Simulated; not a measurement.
The system is InTe.

```xyz
2
Lattice="0.0000 3.0800 3.0800 3.0800 0.0000 3.0800 3.0800 3.0800 0.0000" Properties=species:S:1:pos:R:3 pbc="T T T"
Te    3.0800    3.0800    3.0800
In    0.0000    0.0000    0.0000
```

- Program: an electronic-structure code
- Task: relaxation of cell and atoms
- Functional: RPBE
- Dispersion: D3(BJ)
- Potentials or basis: all-electron LAPW, scalar-relativistic
- Basis error allowed: 0.001 eV/atom
- k mesh: 8 × 8 × 8
- Occupations: fermi-dirac, width 0.05 eV
- Spin: no spin polarisation

At the start: volume 29.22 Å³/atom.

Where does the relaxation end?

Over 6 steps the energy falls by 207.5 meV/atom and the volume is 23.96 Å³/atom (-18.0 %); space group Fm-3m (No. 225, to 0.05 Å).

Step by step:
```tsv
step	energy change (eV)	largest force (eV/Å)	volume (Å³)
1	0.0000	0.0000	58.44
2	-0.3880	0.0000	50.30
3	-0.4112	0.0000	47.11
4	-0.4149	0.0000	48.04
5	-0.4150	0.0000	47.93
6	-0.4150	0.0000	47.93
```

Final structure:
```yaml
crystal:
  lattice:
    - [0.00000, 2.88303, 2.88303]
    - [2.88303, 0.00000, 2.88303]
    - [2.88303, 2.88303, 0.00000]
  atoms:
    - { symbol: Te, position: [0.50000, 0.50000, 0.50000] }
    - { symbol: In, position: [0.00000, 0.00000, 0.00000] }
```

Caveat: the volume moved by over 15 %; the volume moved by -18 % from the deposited cell, more than functionals usually miss.

Cost: the RPBE+D3(BJ) cell relaxation behind this (2 atoms in its input) needed 37 s (wall time) on one thread of Arm Neoverse V1, with a peak memory of 0.34 GiB. The command was `dft run input.yaml --threads 1 --pin off --max-ram 3072MiB --backend cpu --events-out ev --progress --plain --runs-dir out`. The host was shared, so the time is rough. The program was a development build.
